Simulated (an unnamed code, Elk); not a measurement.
Bands of Rh

```
CELL_PARAMETERS angstrom
0.00000 1.90299 1.90299
1.90299 0.00000 1.90299
1.90299 1.90299 0.00000
ATOMIC_POSITIONS crystal
Rh 0.00000 0.00000 0.00000
```

Structure from Materials Project entry mp-74 (possibly hypothetical), not relaxed further.

Spin polarisation is left out, and whether a magnetic state lies lower isn't shown here.

Level of theory: DFT, PBE, all-electron APW+lo, Dirac cores, scalar-relativistic bands in Elk 11.2.3 with local patches.

The runs use a Γ-centred 13×13×13 k mesh, Fermi–Dirac smearing of 0.0272 eV, R·Kmax = 8 on the mean sphere radius, lmax = 10, no spin polarisation; the unnamed code's LAPW agrees with Elk's plain run of this crystal in finding no gap (where the two part, Elk's levels and gaps are left out).

Points in fractions of the reciprocal vectors of this cell: Γ (0, 0, 0), X (0.5, 0, 0.5), U (0.625, 0.25, 0.625), K (0.375, 0.375, 0.75), L (0.5, 0.5, 0.5), W (0.5, 0.25, 0.75). The path joins them by straight lines in the order Γ–X–U–K–Γ–L–W–X; legs that retrace an earlier one aren't tabulated. Energies are in eV from the Fermi level.

(1) Metal or insulator at this level of theory?

(2) Tabulate bands 6 to 12, counted from the lowest band of the run, along the path.

Results:

(1) No gap opens: metallic or semimetallic.

(2) 
```json
{"k (1/Å)": "0.00", "point": "Γ", "band 6": "-3.06", "band 7": "-3.06", "band 8": "-3.06", "band 9": "-0.97", "band 10": "-0.97", "band 11": "17.57", "band 12": "23.43"}
{"k (1/Å)": "0.24", "point": "", "band 6": "-3.24", "band 7": "-2.92", "band 8": "-2.92", "band 9": "-1.17", "band 10": "-0.90", "band 11": "17.96", "band 12": "22.21"}
{"k (1/Å)": "0.47", "point": "", "band 6": "-3.72", "band 7": "-2.51", "band 8": "-2.51", "band 9": "-1.64", "band 10": "-0.70", "band 11": "18.97", "band 12": "20.68"}
{"k (1/Å)": "0.71", "point": "", "band 6": "-4.34", "band 7": "-2.02", "band 8": "-1.85", "band 9": "-1.85", "band 10": "-0.41", "band 11": "19.61", "band 12": "20.29"}
{"k (1/Å)": "0.94", "point": "", "band 6": "-4.96", "band 7": "-1.47", "band 8": "-1.00", "band 9": "-1.00", "band 10": "-0.08", "band 11": "18.15", "band 12": "18.15"}
{"k (1/Å)": "1.18", "point": "", "band 6": "-5.48", "band 7": "-0.08", "band 8": "-0.08", "band 9": "0.24", "band 10": "0.24", "band 11": "15.94", "band 12": "15.94"}
{"k (1/Å)": "1.42", "point": "", "band 6": "-5.81", "band 7": "0.47", "band 8": "0.69", "band 9": "0.69", "band 10": "2.24", "band 11": "13.53", "band 12": "14.32"}
{"k (1/Å)": "1.65", "point": "X", "band 6": "-5.92", "band 7": "0.55", "band 8": "1.00", "band 9": "1.00", "band 10": "3.27", "band 11": "12.25", "band 12": "13.72"}
{"k (1/Å)": "1.85", "point": "", "band 6": "-5.80", "band 7": "0.22", "band 8": "0.37", "band 9": "0.93", "band 10": "4.22", "band 11": "12.12", "band 12": "12.91"}
{"k (1/Å)": "2.04", "point": "", "band 6": "-5.38", "band 7": "-0.97", "band 8": "-0.09", "band 9": "0.72", "band 10": "5.94", "band 11": "10.77", "band 12": "12.24"}
{"k (1/Å)": "2.23", "point": "U", "band 6": "-4.75", "band 7": "-2.05", "band 8": "-0.68", "band 9": "0.39", "band 10": "7.87", "band 11": "8.70", "band 12": "12.09"}
{"k (1/Å)": "2.44", "point": "", "band 6": "-4.50", "band 7": "-2.60", "band 8": "-0.96", "band 9": "0.45", "band 10": "8.08", "band 11": "8.58", "band 12": "12.37"}
{"k (1/Å)": "2.64", "point": "", "band 6": "-4.24", "band 7": "-3.33", "band 8": "-1.21", "band 9": "0.58", "band 10": "7.98", "band 11": "8.78", "band 12": "13.26"}
{"k (1/Å)": "2.84", "point": "", "band 6": "-4.24", "band 7": "-3.33", "band 8": "-1.21", "band 9": "0.58", "band 10": "7.98", "band 11": "8.78", "band 12": "13.26"}
{"k (1/Å)": "3.04", "point": "", "band 6": "-4.50", "band 7": "-2.60", "band 8": "-0.96", "band 9": "0.45", "band 10": "8.08", "band 11": "8.58", "band 12": "12.37"}
{"k (1/Å)": "3.25", "point": "K", "band 6": "-4.75", "band 7": "-2.05", "band 8": "-0.68", "band 9": "0.39", "band 10": "7.87", "band 11": "8.70", "band 12": "12.09"}
{"k (1/Å)": "3.46", "point": "", "band 6": "-4.04", "band 7": "-3.00", "band 8": "-1.28", "band 9": "-0.10", "band 10": "6.43", "band 11": "10.17", "band 12": "12.17"}
{"k (1/Å)": "3.68", "point": "", "band 6": "-3.63", "band 7": "-3.63", "band 8": "-1.72", "band 9": "-0.68", "band 10": "4.34", "band 11": "12.54", "band 12": "12.78"}
{"k (1/Å)": "3.90", "point": "", "band 6": "-3.94", "band 7": "-3.33", "band 8": "-1.92", "band 9": "-1.28", "band 10": "2.46", "band 11": "14.04", "band 12": "14.90"}
{"k (1/Å)": "4.12", "point": "", "band 6": "-3.97", "band 7": "-2.91", "band 8": "-1.89", "band 9": "-1.85", "band 10": "0.86", "band 11": "15.71", "band 12": "17.05"}
{"k (1/Å)": "4.34", "point": "", "band 6": "-3.78", "band 7": "-2.63", "band 8": "-2.35", "band 9": "-1.67", "band 10": "-0.29", "band 11": "17.53", "band 12": "18.54"}
{"k (1/Å)": "4.56", "point": "", "band 6": "-3.46", "band 7": "-2.74", "band 8": "-2.70", "band 9": "-1.36", "band 10": "-0.84", "band 11": "18.58", "band 12": "19.59"}
{"k (1/Å)": "4.78", "point": "", "band 6": "-3.18", "band 7": "-2.98", "band 8": "-2.95", "band 9": "-1.08", "band 10": "-0.96", "band 11": "17.89", "band 12": "21.89"}
{"k (1/Å)": "5.00", "point": "Γ", "band 6": "-3.06", "band 7": "-3.06", "band 8": "-3.06", "band 9": "-0.97", "band 10": "-0.97", "band 11": "17.57", "band 12": "23.43"}
{"k (1/Å)": "5.23", "point": "", "band 6": "-3.18", "band 7": "-2.96", "band 8": "-2.96", "band 9": "-1.02", "band 10": "-1.02", "band 11": "17.94", "band 12": "21.51"}
{"k (1/Å)": "5.47", "point": "", "band 6": "-3.39", "band 7": "-2.74", "band 8": "-2.74", "band 9": "-1.08", "band 10": "-1.08", "band 11": "18.17", "band 12": "19.11"}
{"k (1/Å)": "5.71", "point": "", "band 6": "-3.19", "band 7": "-2.70", "band 8": "-2.70", "band 9": "-0.81", "band 10": "-0.81", "band 11": "15.47", "band 12": "18.91"}
{"k (1/Å)": "5.95", "point": "", "band 6": "-2.88", "band 7": "-2.88", "band 8": "-1.98", "band 9": "-0.22", "band 10": "-0.22", "band 11": "12.53", "band 12": "17.96"}
{"k (1/Å)": "6.19", "point": "", "band 6": "-3.06", "band 7": "-3.06", "band 8": "-0.24", "band 9": "0.35", "band 10": "0.35", "band 11": "9.88", "band 12": "17.07"}
{"k (1/Å)": "6.43", "point": "L", "band 6": "-3.14", "band 7": "-3.14", "band 8": "0.58", "band 9": "0.58", "band 10": "0.72", "band 11": "8.62", "band 12": "16.74"}
{"k (1/Å)": "6.62", "point": "", "band 6": "-3.28", "band 7": "-3.00", "band 8": "-0.66", "band 9": "0.55", "band 10": "2.14", "band 11": "8.59", "band 12": "16.94"}
{"k (1/Å)": "6.82", "point": "", "band 6": "-3.65", "band 7": "-2.60", "band 8": "-1.77", "band 9": "0.48", "band 10": "3.74", "band 11": "8.51", "band 12": "17.17"}
{"k (1/Å)": "7.01", "point": "", "band 6": "-4.13", "band 7": "-2.65", "band 8": "-1.99", "band 9": "0.39", "band 10": "5.42", "band 11": "8.47", "band 12": "16.55"}
{"k (1/Å)": "7.20", "point": "", "band 6": "-4.41", "band 7": "-3.28", "band 8": "-1.41", "band 9": "0.45", "band 10": "7.13", "band 11": "8.61", "band 12": "14.80"}
{"k (1/Å)": "7.40", "point": "", "band 6": "-3.96", "band 7": "-3.66", "band 8": "-1.19", "band 9": "0.79", "band 10": "8.76", "band 11": "9.10", "band 12": "12.64"}
{"k (1/Å)": "7.59", "point": "W", "band 6": "-3.79", "band 7": "-3.79", "band 8": "-1.19", "band 9": "1.00", "band 10": "9.66", "band 11": "9.66", "band 12": "11.44"}
{"k (1/Å)": "7.80", "point": "", "band 6": "-4.70", "band 7": "-2.64", "band 8": "-0.87", "band 9": "1.01", "band 10": "7.88", "band 11": "11.28", "band 12": "11.56"}
{"k (1/Å)": "8.01", "point": "", "band 6": "-5.37", "band 7": "-1.32", "band 8": "-0.21", "band 9": "1.00", "band 10": "6.04", "band 11": "11.86", "band 12": "12.57"}
{"k (1/Å)": "8.21", "point": "", "band 6": "-5.79", "band 7": "0.09", "band 8": "0.35", "band 9": "1.00", "band 10": "4.29", "band 11": "12.15", "band 12": "13.42"}
{"k (1/Å)": "8.42", "point": "X", "band 6": "-5.92", "band 7": "0.55", "band 8": "1.00", "band 9": "1.00", "band 10": "3.27", "band 11": "12.25", "band 12": "13.72"}
```

Wall time: unnamed code, 10 s, on one thread (processor not recorded). The unnamed code was a development build.
